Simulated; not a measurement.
The calculation used DFT PBE, scalar-relativistic, plane waves, PAW. Settings: cutoff 420 eV, Γ-centred meshes spaced at most about 0.3 Å⁻¹, and about 0.25 Å⁻¹ or finer for metals (2π included), Gaussian smearing. No spin polarisation.

Temperature and zero-point effects are left out.

Two relaxed structures of Zr2S:

A.

```xyz
3
Lattice="3.5600 0.0000 0.0000 0.0000 3.5600 0.0000 0.0000 0.0000 4.9946" Properties=species:S:1:pos:R:3 pbc="T T T"
Zr    1.7800    1.7800    2.4973
Zr    0.0000    0.0000    0.0000
S     1.7800    1.7800    0.0000
```

B.

```xyz
36
Lattice="12.3661 0.0000 0.0000 0.0000 15.3492 0.0000 0.0000 0.0000 3.5424" Properties=species:S:1:pos:R:3 pbc="T T T"
Zr    8.1220    7.2887    1.7712
Zr    4.2441    8.0605    1.7712
Zr   10.4271   14.9633    0.0000
Zr    1.9389    0.3859    0.0000
Zr    7.0993    3.8533    1.7712
Zr    5.2668   11.4959    1.7712
Zr   11.4498   11.5279    0.0000
Zr    0.9163    3.8213    0.0000
Zr    1.0597    6.4217    1.7712
Zr   11.3064    8.9276    1.7712
Zr    5.1234   14.0963    0.0000
Zr    7.2427    1.2530    0.0000
Zr   11.9485    1.6774    1.7712
Zr    0.4176   13.6719    1.7712
Zr    6.6006    9.3520    0.0000
Zr    5.7654    5.9973    0.0000
Zr    3.6895    4.5394    1.7712
Zr    8.6766   10.8099    1.7712
Zr    2.4936   12.2140    0.0000
Zr    9.8725    3.1353    0.0000
Zr    4.6171    1.2379    1.7712
Zr    7.7490   14.1113    1.7712
Zr    1.5659    8.9126    0.0000
Zr   10.8001    6.4367    0.0000
S    11.4030    4.4689    1.7712
S     0.9631   10.8803    1.7712
S     7.1461   12.1436    0.0000
S     5.2200    3.2057    0.0000
S     9.2281    1.2202    1.7712
S     3.1380   14.1290    1.7712
S     9.3210    8.8949    0.0000
S     3.0450    6.4544    0.0000
S     2.2274    2.3374    1.7712
S    10.1386   13.0118    1.7712
S     3.9556   10.0121    0.0000
S     8.4105    5.3372    0.0000
```

**Question.** Which would you expect to be lower, and how large is the difference?

**Answer.** B is lower, by 223 meV/atom. A has space group P4/mmm (No. 123), 21.1 Å³/atom and no gap on its mesh; B has space group Pnnm (No. 58), 18.7 Å³/atom and no gap. Counting S atoms around Zr (those within 1.25 times the shortest such distance or 1.15 times the sum of covalent radii, 1.27 where that leaves under three; a slash parts the counts of unlike sites), A has Zr 2/4 and B has Zr 3/4/5. The denser one is the lower, and pressure would at first widen the difference. Origin: A, invented; B, reached from a Materials Project cell.

Cells relaxed within their symmetry can be saddle points.
